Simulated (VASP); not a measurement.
# TiNi (Pm-3m) in VASP: notebook

The runs below take TiNi through phonons, core levels, relaxation of cell and atoms, single point, band structure, with PBE+TS+U, vdW-DF, revPBE+U, SCAN+U, PBE+D3+U.

Program: VASP 6.6.1. These are calculated values, not measurements. Logs are shortened: lines on timing, memory, paths and dates and some standing lists are left out, and cuts for length are marked.

## (1) The structure

Symmetry: Pm-3m, No. 221, cubic system. Conventional cell: a = 2.988 Å, b = 2.988 Å, c = 2.988 Å, α = 90.00°, β = 90.00°, γ = 90.00°. Ni (site symmetry m-3m) has 8 Ti at 2.59 Å as nearest neighbours. Around Ti (site symmetry m-3m) lie 8 Ni at 2.59 Å.

The cell comes from a database or a generator and needn't be the stable form of this composition.

## (2) Phonons, PBE+TS+U, collinear spin, ferromagnetic start

Contents of POSCAR:

```
TiNi
1.0
    2.9880661300      0.0000000000      0.0000000000
    0.0000000000      2.9880661300      0.0000000000
    0.0000000000      0.0000000000      2.9880661300
Ni Ti
1 1
Direct
    0.0000000000      0.0000000000      0.0000000000
    0.5000000000      0.5000000000      0.5000000000
```

Contents of INCAR.step1:

```
SYSTEM = TiNi
PREC     = Accurate       ! precision mode
ENCUT    = 600            ! plane-wave cutoff, eV
EDIFF    = 1E-8           ! SCF threshold, eV
ISMEAR   = 0              ! smearing method
SIGMA    = 0.05           ! smearing width, eV
LREAL    = .FALSE.        ! projectors in reciprocal space
LASPH    = .TRUE.         ! aspherical terms in the spheres
NELM     = 120            ! most SCF steps
ALGO     = Normal         ! electronic algorithm
ISIF     = 3              ! what is computed and relaxed
LWAVE    = .FALSE.        ! write WAVECAR
LCHARG   = .FALSE.        ! write CHGCAR
ISPIN    = 2              ! spin polarisation
MAGMOM   = 1 1            ! initial moments
LORBIT   = 11             ! projections on sites
LMAXMIX  = 4              ! l up to which the mixer works
LDAU     = .TRUE.         ! DFT+U
LDAUTYPE = 2            
LDAUL    = 2 2            ! shell
LDAUU    = 6.2 2          ! U, eV
LDAUJ    = 0 0          
LDAUPRINT= 1            
GGA      = PE             ! functional
IVDW     = 2              ! dispersion correction
IBRION   = 2              ! ionic algorithm
NSW      = 40             ! ionic steps
EDIFFG   = -0.002         ! ionic threshold
```

Contents of INCAR.step2:

```
SYSTEM = TiNi
PREC     = Accurate       ! precision mode
ENCUT    = 600            ! plane-wave cutoff, eV
EDIFF    = 1E-8           ! SCF threshold, eV
ISMEAR   = 0              ! smearing method
SIGMA    = 0.05           ! smearing width, eV
LREAL    = .FALSE.        ! projectors in reciprocal space
LASPH    = .TRUE.         ! aspherical terms in the spheres
NELM     = 120            ! most SCF steps
ALGO     = Normal         ! electronic algorithm
ISIF     = 2              ! what is computed and relaxed
LWAVE    = .FALSE.        ! write WAVECAR
LCHARG   = .FALSE.        ! write CHGCAR
ISPIN    = 2              ! spin polarisation
MAGMOM   = 1 1            ! initial moments
LORBIT   = 11             ! projections on sites
LMAXMIX  = 4              ! l up to which the mixer works
LDAU     = .TRUE.         ! DFT+U
LDAUTYPE = 2            
LDAUL    = 2 2            ! shell
LDAUU    = 6.2 2          ! U, eV
LDAUJ    = 0 0          
LDAUPRINT= 1            
GGA      = PE             ! functional
IVDW     = 2              ! dispersion correction
IBRION   = 6              ! ionic algorithm
NFREE    = 2            
POTIM    = 0.015          ! step
NSW      = 1              ! ionic steps
```

Contents of KPOINTS:

```
regular mesh
0
G
  7 7 7
  0 0 0
```

Potentials or basis: VASP PAW PBE potentials, release 54 (Ni, Ti_sv).

Launch:

```sh
$ cat potpaw_PBE.54/Ni/POTCAR potpaw_PBE.54/Ti_sv/POTCAR > POTCAR
$ cp INCAR.step1 INCAR
$ mpirun -np 1 vasp_std > vasp.out
$ cp CONTCAR POSCAR
$ cp INCAR.step2 INCAR
$ mpirun -np 1 vasp_std > vasp.out
```

OUTCAR:

```text
SYSTEM = TiNi
   PREC = Accurate
   ENCUT = 600
   EDIFF = 1E-8
   ISMEAR = 0
   LREAL = .FALSE.
   LASPH = .TRUE.
   NELM = 120
   ISIF = 2
   ISPIN = 2
   LORBIT = 11
   GGA = PE
   IVDW = 2
   IBRION = 6
   NFREE = 2
   POTIM = 0.015
   NSW = 1
  IVDW =   2

 ion  position               nearest neighbor table
   1  0.000  0.000  0.000-   2 2.51   2 2.51   2 2.51   2 2.51   2 2.51   2 2.51   2 2.51   2 2.51

   2  0.500  0.500  0.500-   1 2.51   1 2.51   1 2.51   1 2.51   1 2.51   1 2.51   1 2.51   1 2.51

  LATTYP: Found a simple cubic cell.
 ALAT       =     2.8976614849

  Lattice vectors:

 A1 = (   2.8976614849,   0.0000000000,   0.0000000000)
 A2 = (   0.0000000000,   2.8976614849,   0.0000000000)
 A3 = (   0.0000000000,   0.0000000000,   2.8976614849)

Analysis of symmetry for initial positions (statically):
=====================================================================
 Subroutine PRICEL returns:
 Original cell was already a primitive cell.

 Routine SETGRP: Setting up the symmetry group for a
 simple cubic supercell.

 Subroutine GETGRP returns: Found 48 space group operations
 (whereof 48 operations were pure point group operations)
 out of a pool of 48 trial point group operations.

The static configuration has the point symmetry O_h .

Analysis of symmetry for dynamics (positions and initial velocities):
=====================================================================
 Subroutine PRICEL returns:
 Original cell was already a primitive cell.

 Routine SETGRP: Setting up the symmetry group for a
 simple cubic supercell.

 Subroutine GETGRP returns: Found 48 space group operations
 (whereof 48 operations were pure point group operations)
 out of a pool of 48 trial point group operations.

The dynamic configuration has the point symmetry O_h .

Analysis of structural, dynamic, and magnetic symmetry:
=====================================================================
 Subroutine PRICEL returns:
 Original cell was already a primitive cell.

 Routine SETGRP: Setting up the symmetry group for a
 simple cubic supercell.

 Subroutine GETGRP returns: Found 48 space group operations
 (whereof 48 operations were pure point group operations)
 out of a pool of 48 trial point group operations.

The overall configuration has the point symmetry O_h .

 Subroutine INISYM returns: Found 48 space group operations
[... 390 lines left out ...]
 fundamental gap:      0.1077259380
 Fermi energy:        10.6778137600

 spin component 1

 k-point     1 :       0.0000    0.0000    0.0000
  band No.  band energies     occupation
      1     -47.1002      1.00000
      2     -23.1327      1.00000
      3     -23.1327      1.00000
      4     -23.1326      1.00000
      5       2.6570      1.00000
      6       5.6769      1.00000
[... 433 lines left out ...]
      3     -23.1961      1.00000
      4     -23.1225      1.00000
      5       3.4899      1.00000
      6       5.9907      1.00000
[... 8 lines left out ...]
     15      13.3823      0.00000
     16      18.8192      0.00000

 [... further k-points ...]

 spin component 2

 k-point     1 :       0.0000    0.0000    0.0000
  band No.  band energies     occupation
      1     -46.9386      1.00000
      2     -22.9714      1.00000
      3     -22.9714      1.00000
      4     -22.9711      1.00000
      5       2.7464      1.00000
      6       5.8344      1.00000
[... 433 lines left out ...]
      3     -23.0343      1.00000
      4     -22.9610      1.00000
      5       3.5788      1.00000
      6       6.1393      1.00000
[... 8 lines left out ...]
     15      13.5015      0.00000
     16      18.9274      0.00000

 [... further k-points ...]

--------------------------------------- Ionic step        5  -------------------------------------------

------------------------ aborting loop because EDIFF is reached ----------------------------------------

  Hirshfeld charges:
            ion         q(e)
   ------------------------------
      1     Ni      -0.24356871
      2     Ti       0.24356871

  Tkatchenko/Scheffler method for vdW energy calculation

  Number of pair interactions contributing to vdW energy:   64700

  Edisp (eV):   -2.23344
[... 25 lines left out ...]
  FREE ENERGIE OF THE ION-ELECTRON SYSTEM (eV)
  ---------------------------------------------------
  free  energy   TOTEN  =       -10.7417695707 eV

  energy  without entropy=      -10.7401650987  energy(sigma->0) =      -10.74096733

 INTERNAL STRAIN TENSORS FROM DISPLACED ATOMS
 ============================================

 INTERNAL STRAIN TENSOR FOR ION    1 for displacements in x,y,z  (eV/Angst):
          X           Y           Z          XY          YZ          ZX
  --------------------------------------------------------------------------------
  x     0.00000     0.00000     0.00000     0.00000     0.00000     0.00000
  y     0.00000     0.00000     0.00000     0.00000     0.00000     0.00000
  z     0.00000     0.00000     0.00000     0.00000     0.00000     0.00000

 INTERNAL STRAIN TENSOR FOR ION    2 for displacements in x,y,z  (eV/Angst):
          X           Y           Z          XY          YZ          ZX
  --------------------------------------------------------------------------------
  x     0.00000     0.00000     0.00000     0.00000     0.00000     0.00000
  y     0.00000     0.00000     0.00000     0.00000     0.00000     0.00000
  z     0.00000     0.00000     0.00000     0.00000     0.00000     0.00000

 Eigenvectors and eigenvalues of the dynamical matrix
 ----------------------------------------------------

   1 f  =    7.641486 THz    48.012873 2PiTHz  254.892538 cm-1    31.602633 meV
             X         Y         Z           dx          dy          dz
      0.000000  0.000000  0.000000     0.670177   -0.000000   -0.000000
      1.448831  1.448831  1.448831    -0.742201   -0.000000    0.000000
[... 21 lines left out ...]
   6 f/i=    0.001109 THz     0.006967 2PiTHz    0.036987 cm-1     0.004586 meV
             X         Y         Z           dx          dy          dz
      0.000000  0.000000  0.000000     0.000000   -0.000000    0.742201
      1.448831  1.448831  1.448831     0.000000    0.000000    0.670177

 ELASTIC MODULI CONTR FROM IONIC RELAXATION (kBar)
 Direction    XX          YY          ZZ          XY          YZ          ZX
 --------------------------------------------------------------------------------
 XX           0.0000      0.0000      0.0000      0.0000      0.0000      0.0000
 YY           0.0000      0.0000      0.0000      0.0000      0.0000      0.0000
 ZZ           0.0000      0.0000      0.0000      0.0000      0.0000      0.0000
 XY           0.0000      0.0000      0.0000      0.0000      0.0000      0.0000
 YZ           0.0000      0.0000      0.0000      0.0000      0.0000      0.0000
 ZX           0.0000      0.0000      0.0000      0.0000      0.0000      0.0000
 --------------------------------------------------------------------------------

 total charge

# of ion       s       p       d       tot
------------------------------------------
    1        0.602   0.497   8.730   9.829
    2        2.270   6.191   1.827  10.289
--------------------------------------------------
tot          2.872   6.688  10.557  20.117

 magnetization (x)

# of ion       s       p       d       tot
------------------------------------------
    1       -0.002   0.011   0.020   0.029
    2        0.001   0.008   0.163   0.172
--------------------------------------------------
tot         -0.001   0.019   0.183   0.201
```

OSZICAR.step1:

```text
N       E                     dE             d eps       ncg     rms          rms(c)
DAV:   1     0.173346008726E+03    0.17335E+03   -0.12552E+04  1296   0.201E+03
DAV:   2     0.345106681979E+01   -0.16989E+03   -0.16695E+03  1336   0.398E+02
DAV:   3    -0.106741094951E+02   -0.14125E+02   -0.14046E+02  2152   0.115E+02
[... 200 lines left out ...]
DAV:   4    -0.851140276022E+01    0.22491E-04   -0.93451E-05  1776   0.144E-01    0.161E-02
DAV:   5    -0.851140432083E+01   -0.15606E-05   -0.10993E-05  1960   0.270E-02    0.927E-03
DAV:   6    -0.851140572066E+01   -0.13998E-05   -0.17864E-06  1896   0.932E-03    0.742E-03
DAV:   7    -0.851140692800E+01   -0.12073E-05   -0.23941E-06  1904   0.130E-02    0.203E-03
DAV:   8    -0.851140705006E+01   -0.12206E-06   -0.48578E-07  1896   0.551E-03    0.729E-04
DAV:   9    -0.851140704806E+01    0.20041E-08   -0.20083E-08  1072   0.144E-03
   7 F= -.10742975E+02 E0= -.10741989E+02  d E =-.144857E-03  mag=     0.4389
```

Run time: 3.3 min. Hardware: 1 thread of Intel Xeon 6975P-C (Granite Rapids), shared host; peak memory 0.19 GiB.

What came out:

| Quantity | Value |
| --- | --- |
| Relaxed volume | 12.17 Å³/atom |
| Relaxed cell | a = 2.898 Å, b = 2.898 Å, c = 2.898 Å, α = 90.00°, β = 90.00°, γ = 90.00° |
| Space group after relaxing (to 0.05 Å) | Pm-3m (No. 221) |
| Net moment | 0.25 μB per cell |
| Site moments | Ni +0.03; Ti +0.17 μB |
| Valence electrons inside the program's atomic spheres | Ni 9.83; Ti 10.29 |
| Hirshfeld charges | Ni -0.24; Ti +0.24 e |
| Highest phonon frequency at Γ, LO-TO splitting left out | 255 cm⁻¹ |
| Dispersion energy per atom | -1.117 eV |

Step by step:
| step | energy change (eV) | largest force (eV/Å) | pressure (GPa) | volume (Å³) |
| --- | --- | --- | --- | --- |
| 1 | 0.0000 | 0.0000 | -15.14 | 26.68 |
| 2 | 0.0585 | 0.0000 | 24.58 | 22.10 |
| 3 | -0.1094 | 0.0000 | -1.61 | 24.52 |
| 4 | -0.1093 | 0.0000 | -0.20 | 24.35 |
| 5 | -0.1090 | 0.0000 | 0.18 | 24.31 |
| 6 | -0.1093 | 0.0000 | -0.19 | 24.35 |
| 7 | -0.1091 | 0.0000 | -0.01 | 24.33 |

Final structure:
```
Ni Ti
1.0
     2.89766    0.00000    0.00000
     0.00000    2.89766    0.00000
     0.00000    0.00000    2.89766
Ni Ti
1 1
Direct
  0.00000 0.00000 0.00000
  0.50000 0.50000 0.50000
```

Phonon frequencies in cm⁻¹ (negative: imaginary):
```csv
q point,frequencies
"(0.000, 0.000, 0.000)",0 0 0 255 255 255
```

Eigenvalues of the final occupation matrices:
```csv
site,spin,trace,eigenvalues
site 1 d,1,4.39,0.88 0.88 0.88 0.88 0.88
site 1 d,2,4.37,0.87 0.87 0.88 0.88 0.88
site 2 d,1,1.01,0.19 0.19 0.21 0.21 0.21
site 2 d,2,0.84,0.13 0.13 0.20 0.20 0.20
```

Caveat: the U is typed as a test and isn't derived for this compound. The state reached can hang on the start; a lower one may exist.

## (3) Core levels, vdW-DF, collinear spin, antiferromagnetic start

Contents of INCAR:

```
AGGAC = 0.0
ALGO = Normal
EDIFF = 1E-6
ENCUT = 520
GGA = RE
ICORELEVEL = 1
ISIF = 2
ISMEAR = -5
ISPIN = 2
LASPH = T
LCHARG = F
LMAXMIX = 4
LORBIT = 11
LREAL = F
LUSE_VDW = T
LWAVE = F
MAGMOM = 1 -1
NELM = 100
PREC = Accurate
SIGMA = 0.05
```

Contents of KPOINTS:

```
k-points
0
Gamma
  9 9 9
```

Contents of POSCAR:

```
TiNi
2.9881
    0.999988665038      0.000000000000      0.000000000000
    0.000000000000      0.999988665038      0.000000000000
    0.000000000000      0.000000000000      0.999988665038
Ni Ti
1 1
Direct
    0.0000000000      0.0000000000      0.0000000000
    0.5000000000      0.5000000000      0.5000000000
```

Potentials or basis: VASP PAW PBE potentials, release 64 (Ni, Ti_sv).

Launch:

```sh
$ cat potpaw_PBE.64/Ni/POTCAR potpaw_PBE.64/Ti_sv/POTCAR > POTCAR
$ mpirun -np 1 vasp_std > vasp.out
```

OUTCAR:

```text
EDIFF = 1E-6
   ENCUT = 520
   GGA = RE
   ISIF = 2
   ISMEAR = -5
   ISPIN = 2
   LASPH = T
   LORBIT = 11
   LREAL = F
   NELM = 100
   PREC = Accurate

 ion  position               nearest neighbor table
   1  0.000  0.000  0.000-   2 2.59   2 2.59   2 2.59   2 2.59   2 2.59   2 2.59   2 2.59   2 2.59

   2  0.500  0.500  0.500-   1 2.59   1 2.59   1 2.59   1 2.59   1 2.59   1 2.59   1 2.59   1 2.59

  LATTYP: Found a simple cubic cell.
 ALAT       =     2.9880661300

  Lattice vectors:

 A1 = (   2.9880661300,   0.0000000000,   0.0000000000)
 A2 = (   0.0000000000,   2.9880661300,   0.0000000000)
 A3 = (   0.0000000000,   0.0000000000,   2.9880661300)

Analysis of symmetry for initial positions (statically):
=====================================================================
 Subroutine PRICEL returns:
 Original cell was already a primitive cell.

 Routine SETGRP: Setting up the symmetry group for a
 simple cubic supercell.

 Subroutine GETGRP returns: Found 48 space group operations
 (whereof 48 operations were pure point group operations)
 out of a pool of 48 trial point group operations.

[... 920 lines left out ...]

 [... further k-points ...]

------------------------ aborting loop because EDIFF is reached ----------------------------------------

  FORCE on cell =-STRESS in cart. coord.  units (eV):
  Direction    XX          YY          ZZ          XY          YZ          ZX
  --------------------------------------------------------------------------------------
  -------------------------------------------------------------------------------------
  Total        1.4856943      1.4856943      1.4856943      0.0000000     -0.0000000      0.0000000
  in kB       89.2214817     89.2214817     89.2214817      0.0000000     -0.0000000      0.0000000
  external PRESSURE =      89.2214817 kB  Pullay stress =       0.0000000 kB

 VOLUME and BASIS-vectors are now :
 -----------------------------------------------------------------------------
  energy-cutoff  :      520.00
  volume of cell :       26.68
      direct lattice vectors                 reciprocal lattice vectors
     2.988066130  0.000000000  0.000000000     0.334664615  0.000000000  0.000000000
     0.000000000  2.988066130  0.000000000     0.000000000  0.334664615  0.000000000
     0.000000000  0.000000000  2.988066130     0.000000000  0.000000000  0.334664615

 POSITION                                       TOTAL-FORCE (eV/Angst)
 -----------------------------------------------------------------------------------
      0.00000      0.00000      0.00000         0.000000      0.000000      0.000000
      1.49403      1.49403      1.49403         0.000000      0.000000      0.000000
 -----------------------------------------------------------------------------------
    total drift:                                0.000000      0.000000     -0.000000

  FREE ENERGIE OF THE ION-ELECTRON SYSTEM (eV)
  ---------------------------------------------------
  free  energy   TOTEN  =        -6.8266827187 eV

  energy  without entropy=       -6.8266827187  energy(sigma->0) =       -6.82668272

Total vdW correction in eV:      3.7321532

 total charge

# of ion       s       p       d       tot
------------------------------------------
    1        0.586   0.472   8.355   9.412
    2        2.237   6.159   1.892  10.287
--------------------------------------------------
tot          2.823   6.630  10.247  19.700

 magnetization (x)

# of ion       s       p       d       tot
------------------------------------------
    1        0.000  -0.000  -0.000  -0.000
    2       -0.000  -0.000  -0.000  -0.000
--------------------------------------------------
tot         -0.000  -0.000  -0.000  -0.000
```

OSZICAR:

```text
N       E                     dE             d eps       ncg     rms          rms(c)
DAV:   1     0.172014200130E+03    0.17201E+03   -0.11476E+04  2116   0.193E+03
DAV:   2     0.578500271691E+01   -0.16623E+03   -0.16388E+03  2149   0.409E+02
DAV:   3    -0.798126806169E+01   -0.13766E+02   -0.13679E+02  3749   0.113E+02
DAV:   4    -0.848194609694E+01   -0.50068E+00   -0.50074E+00  2380   0.179E+01
[... 11 lines left out ...]
DAV:  16    -0.682668154900E+01    0.13471E-04   -0.13823E-06  1373   0.179E-02    0.239E-03
DAV:  17    -0.682667852010E+01    0.30289E-05   -0.53559E-07  1197   0.749E-03    0.220E-03
DAV:  18    -0.682668132970E+01   -0.28096E-05   -0.13189E-07  1071   0.457E-03    0.903E-04
DAV:  19    -0.682668249510E+01   -0.11654E-05   -0.52527E-08  1050   0.231E-03    0.326E-04
DAV:  20    -0.682668271872E+01   -0.22362E-06   -0.13331E-08  1050   0.124E-03
   1 F= -.68266827E+01 E0= -.68266827E+01  d E =0.000000E+00  mag=    -0.0001
```

stdout:

```text
POSCAR found type information on POSCAR NiTi
 POSCAR found :  2 types and       2 ions
 scaLAPACK will be used
 -----------------------------------------------------------------------------
[... 37 lines left out ...]
|     Tetrahedron method does not include variations of the Fermi             |
|     occupations, so forces and stress will be inaccurate. We suggest        |
|     using a different smearing scheme ISMEAR = 1 or 2 for metals in         |
|     relaxations.                                                            |
|                                                                             |
 -----------------------------------------------------------------------------
```

It took 31 s on 1 thread of Intel Xeon 6975P-C (Granite Rapids), shared host; peak memory 0.29 GiB.

Results:

```yaml
Free_energy: -6.8267 eV
Pressure: 8.9 GPa
Band_gap_on_the_k_mesh: none (metal or under the smearing width)
Net_moment: 0.00 μB per cell
Valence_electrons_inside_the_program's_atomic_spheres: Ni 9.41; Ti 10.29
```

Levels at points of the mesh, in eV from the Fermi level:
Spin up:
| k point | band 8 | band 9 | band 10 | band 11 | band 12 | band 13 | band 14 | band 15 |
| --- | --- | --- | --- | --- | --- | --- | --- | --- |
| (0.00, 0.00, 0.00) | -2.02 | -2.02 | -2.02 | 0.43 | 0.43 | 2.50 | 2.50 | 2.50 |
Spin down:
```
           k point  band 8  band 9  band 10  band 11  band 12  band 13  band 14  band 15
(0.00, 0.00, 0.00)   -2.02   -2.02    -2.02     0.43     0.43     2.50     2.50     2.50
```

Core levels (eV, on the scale of the bands):
| atom | levels |
| --- | --- |
| 1 Ni | 1s -8194.3, 2s -964.4, 2p -827.3, 3s -93.3, 3p -53.7 |
| 2 Ti | 1s -4852.8, 2s -521.4, 2p -428.7 |

Caveat: the PAW data sets were made with another functional, which shifts forces and pressure a little; tetrahedron occupations give inexact forces and stress in metals.

[end of part 1 of 2]
